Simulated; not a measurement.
## TlBi2

Computed with an electronic-structure code (plane waves, PAW, 420 eV cutoff): PBE with spin–orbit coupling, two-component spinors, Γ-centred 8×8×10 mesh, 0.05 eV Gaussian smearing; PAW files: the program's generated set soft_2.

```cif
data_structure
_symmetry_space_group_name_H-M 'P6/mmm'
_symmetry_Int_Tables_number 191
_cell_length_a 5.8212
_cell_length_b 5.8212
_cell_length_c 3.4267
_cell_angle_alpha 90.000
_cell_angle_beta 90.000
_cell_angle_gamma 120.000
_cell_volume 100.56
loop_
_atom_site_label
_atom_site_type_symbol
_atom_site_symmetry_multiplicity
_atom_site_Wyckoff_symbol
_atom_site_fract_x
_atom_site_fract_y
_atom_site_fract_z
_atom_site_occupancy
Bi1 Bi 2 d 0.66667 0.33333 0.50000 1
Tl1 Tl 1 a 0.00000 0.00000 0.00000 1
```

The chain of runs began from a structure of the Materials Project database, expanded in volume; all values here are this work's own. Such entries can be computed or ordered models and not known phases.

Which orbitals carry the states at the Fermi level, and how many states are there?

Within 0.1 eV of it: Bi 6p 68 %, Tl 6p 24 % (shares among the projected shells). The density of states at the Fermi level is about 1.6 states/eV per cell, averaged over 0.3 eV.

Density of states (tetrahedra, averaged over 0.5 eV; states/eV per cell of 3 atoms; energy in eV from the Fermi level; projections on Löwdin-orthogonalised atomic orbitals, summed over sites):

```
    E  total  Bi 6p  Tl 6p  Tl 6s  Bi 6s  Tl 5d
-5.60   1.13   0.23   0.09   0.74   0.06   0.00
-5.10   0.55   0.11   0.03   0.39   0.01   0.00
-4.60   0.02   0.00   0.00   0.02   0.00   0.00
-4.10   0.24   0.19   0.05   0.00   0.00   0.00
-3.60   1.65   1.31   0.23   0.07   0.03   0.01
-3.10   2.61   2.12   0.27   0.14   0.05   0.01
-2.60   2.20   1.62   0.31   0.17   0.08   0.01
-2.10   1.32   0.88   0.24   0.10   0.08   0.00
-1.60   1.34   0.99   0.17   0.11   0.05   0.00
-1.10   1.89   1.46   0.23   0.09   0.07   0.00
-0.60   1.64   1.20   0.27   0.05   0.09   0.00
-0.10   1.61   1.09   0.35   0.04   0.08   0.00
 0.40   1.70   1.12   0.41   0.05   0.06   0.00
 0.90   1.80   1.18   0.44   0.06   0.06   0.00
 1.40   1.67   1.08   0.43   0.04   0.04   0.00
 1.90   2.40   1.27   0.92   0.03   0.05   0.00
 2.40   2.27   1.25   0.82   0.02   0.04   0.00
 2.90   2.18   1.12   0.83   0.03   0.03   0.00
 3.40   2.32   1.21   0.86   0.03   0.02   0.00
 3.90   2.09   1.01   0.83   0.02   0.02   0.00
 4.40   2.48   1.13   1.06   0.02   0.02   0.00
 4.90   0.89   0.29   0.37   0.02   0.01   0.00
```

The calculation's cell holds 43 valence electrons, an odd number. Without magnetic order each Kramers pair of bands takes two, so one stays part-filled and the crystal must be a metal.

Timing: the run behind this (3 atoms in its input, 3 SCF iterations) needed 1.9 min (wall time) on 4 threads of Arm Neoverse V2, with a peak memory of 1.7 GiB. The command was `dft run input.yaml --threads 4 --pin off --max-ram 7168MiB --backend cpu --events-out ev --progress --plain --runs-dir out`. The host was shared, and the program was a development build.
